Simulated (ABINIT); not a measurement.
Crystal: TiRh.

```
Rh Ti
1.0
     2.98800    0.00000    0.00000
     0.00000    2.98800    0.00000
     0.00000    0.00000    3.35000
Rh Ti
1 1
Direct
  0.00000 0.00000 0.00000
  0.50000 0.50000 0.50000
```

* Program: ABINIT 10.8.3 (patched build)
* Task: relaxation of cell and atoms
* Functional: PBE
* Dispersion: D3(BJ)
* Potentials or basis: JTH PAW PBE v2.0
* Cutoff: 435 eV
* k mesh: 9 × 9 × 8
* Occupations: fermi-dirac, width 0.05 eV
* Spin: no spin polarisation

At the start: pressure -6.4 GPa; volume 14.95 Å³/atom.

Question: How do energy, volume and symmetry change on relaxing?

Answer: Over 5 steps the energy falls by 12.9 meV/atom and the volume is 14.47 Å³/atom (-3.3 %); space group P4/mmm (No. 123, to 0.05 Å).

Step by step:
```
step  energy change (eV)  largest force (eV/Å)  pressure (GPa)  volume (Å³)
   1              0.0000                0.0000           -6.39        29.91
   2             -0.0133                0.0000           -4.03        29.53
   3             -0.0222                0.0000            0.42        28.87
   4             -0.0224                0.0000            0.35        28.88
   5             -0.0258                0.0000           -0.03        28.93
```

Final structure:
```xyz
2
Lattice="2.9244 0.0000 0.0000 0.0000 2.9244 0.0000 0.0000 0.0000 3.3829" Properties=species:S:1:pos:R:3 pbc="T T T"
Rh    0.0000    0.0000    0.0000
Ti    1.4622    1.4622    1.6915
```

Caveat: the log and the count of SCF iterations are those of the last ABINIT call alone; pairwise dispersion overbinds metals, which lowers pressure and volume.

The PBE+D3(BJ) cell relaxation behind this (2 atoms in its input) took 4.7 min on one thread of Arm Neoverse V1. The host was shared with other jobs, which can slow a run.
